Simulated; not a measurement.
Theory: DFT PBE, scalar-relativistic, plane waves, PAW. Settings: cutoff 420 eV, Γ-centred meshes no coarser than 0.19 Å⁻¹ for metals and 0.3 Å⁻¹ for insulators (2π included), Gaussian smearing.

These are static lattice energies at zero pressure. The comparison covers the computed candidates alone. The k mesh leaves about 4 meV/atom of noise in metals. Spin–orbit coupling is left out. No run is spin-polarised.

5 distinct structures were compared, and only named types are asked about.

**Question.** Which is lower for NaBi, the NaTl (B32) or the CuAu (L1_0) structure, and by how much?

**Answer.** The CuAu (L1_0) structure, by 96 meV/atom. It takes 29.0 Å³/atom against 31.0.

**Question.** Which is lower for NaBi, the CuAu (L1_0) or the caesium chloride structure, and by how much?

**Answer.** The CuAu (L1_0) structure, by 67 meV/atom. It takes 29.0 Å³/atom against 28.6.

**Question.** Which is lower for NaBi, the caesium chloride or the NaTl (B32) structure, and by how much?

**Answer.** The caesium chloride structure, by 29 meV/atom. It takes 28.6 Å³/atom against 31.0.

Cost: 8 of the runs behind this (PBE cell relaxation; inputs of 2 to 8 atoms) took 17 s to 2.8 min of wall time each (median 66 s), on 1 to 4 threads of Arm Neoverse V1 (where recorded). Some hosts were shared, so the times are rough. The program was a development build.
